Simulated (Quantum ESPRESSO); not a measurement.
**TePtSe: band structure with PBEsol**

TePtSe:

```
Pt Te Se
1.0
     3.90767    0.00000    0.00000
    -1.95383    3.38414    0.00000
     0.00000    0.00000    5.34241
Pt Te Se
1 1 1
Direct
  0.33333 0.66667 0.99249
  0.00000 0.00000 0.25261
  0.66667 0.33333 0.75490
```

The cell comes from a database or a generator and needn't be the stable form of this composition.

| Property | Result |
| --- | --- |
| Program | Quantum ESPRESSO 7.5 |
| Task | band structure |
| Functional | PBEsol |
| Potentials or basis | GBRV 1.5 PBEsol |
| Cutoff | 612 eV |
| Density cutoff | 4898 eV |
| k mesh | 8 × 8 × 5 |
| Occupations | fermi-dirac, width 0.05 eV |
| Spin | no spin polarisation |
| Mixing beta | 0.5 |
| Most SCF iterations | 120 |
| SCF threshold | 6e-10 Ry |

```
Pressure               : -1.9 GPa
Largest force          : 0.335 eV/Å
Band gap on the k mesh : none (metal or under the smearing width)
```

Forces in eV/Å, atoms in the order of the input:
```
Pt   0.000  0.000 -0.335
Te   0.000  0.000  0.217
Se   0.000  0.000  0.118
```

Stress tensor (GPa, compression positive):
```
-1.52  0.00  0.00
 0.00 -1.52  0.00
 0.00  0.00 -2.69
```

Levels at the corners of the path, in eV from the Fermi level:
| point | band 12 | band 13 | band 14 | band 15 | band 16 | band 17 |
| --- | --- | --- | --- | --- | --- | --- |
| Γ | -0.74 | -0.74 | 0.71 | 1.45 | 1.45 | 2.97 |
| M | -3.17 | -3.13 | -2.81 | 0.43 | 2.25 | 4.04 |
| K | -2.38 | -1.78 | -1.75 | -0.41 | 0.20 | 3.26 |
| Γ | -0.74 | -0.74 | 0.71 | 1.45 | 1.45 | 2.97 |
| A | -1.58 | -1.13 | -1.13 | 2.24 | 2.24 | 4.38 |
| L | -3.07 | -2.51 | -1.12 | 0.89 | 1.35 | 3.84 |
| H | -3.36 | -2.47 | -2.38 | 1.61 | 2.24 | 5.60 |
| A | -1.58 | -1.13 | -1.13 | 2.24 | 2.24 | 4.38 |
| L | -3.07 | -2.51 | -1.12 | 0.89 | 1.35 | 3.84 |
| M | -3.17 | -3.13 | -2.81 | 0.43 | 2.25 | 4.04 |
| K | -2.38 | -1.78 | -1.75 | -0.41 | 0.20 | 3.26 |
| H | -3.36 | -2.47 | -2.38 | 1.61 | 2.24 | 5.60 |

Run time: 53 s on 2 MPI ranks on Intel(R) Xeon(R) 6975P-C (Granite Rapids), on a shared host, peak memory 0.36 GiB a rank.

Caveat: spin-orbit coupling is left out, which moves the levels of the heavy elements.
